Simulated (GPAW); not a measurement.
The system is YSb.

```xyz
2
Lattice="0.0000 3.0950 3.0950 3.0950 0.0000 3.0950 3.0950 3.0950 0.0000" Properties=species:S:1:pos:R:3 pbc="T T T"
Sb    0.0000    0.0000    0.0000
Y     3.0950    3.0950    3.0950
```

```yaml
Program: GPAW 26.7.0
Task: relaxation of cell and atoms
Functional: BLYP
Dispersion: D3(BJ)
Potentials_or_basis: PAW data sets generated in the run's folder for this functional
Cutoff: 600 eV
Basis: pw
k_mesh: 8 × 8 × 8
Occupations: fermi-dirac, width 0.05 eV
Spin: no spin polarisation
```

At the start: pressure -2.5 GPa; volume 29.65 Å³/atom.

Problem. How do energy, volume and symmetry change on relaxing?

Solution. Over 4 steps the energy falls by 9.3 meV/atom and the volume is 28.46 Å³/atom (-4.0 %); space group Fm-3m (No. 225, to 0.05 Å).

The path:
```
step  energy change (eV)  largest force (eV/Å)  pressure (GPa)  volume (Å³)
   1              0.0000                0.0000           -2.52        59.29
   2             -0.0080                0.0000           -1.94        58.71
   3             -0.0186                0.0000            0.09        56.84
   4             -0.0186                0.0000            0.00        56.92
```

Final structure:
```yaml
crystal:
  lattice:
    - [0.00000, 3.05310, 3.05310]
    - [3.05310, 0.00000, 3.05310]
    - [3.05310, 3.05310, 0.00000]
  atoms:
    - { symbol: Sb, position: [0.00000, 0.00000, 0.00000] }
    - { symbol: Y, position: [0.50000, 0.50000, 0.50000] }
```

Caveat: the real-space grid changes only in steps as the cell moves; pairwise dispersion overbinds metals, which lowers pressure and volume.

Timing: the BLYP+D3(BJ) cell relaxation behind this (2 atoms in its input) needed 82 s (wall time) on one thread of Arm Neoverse V1. The host was shared with other jobs.
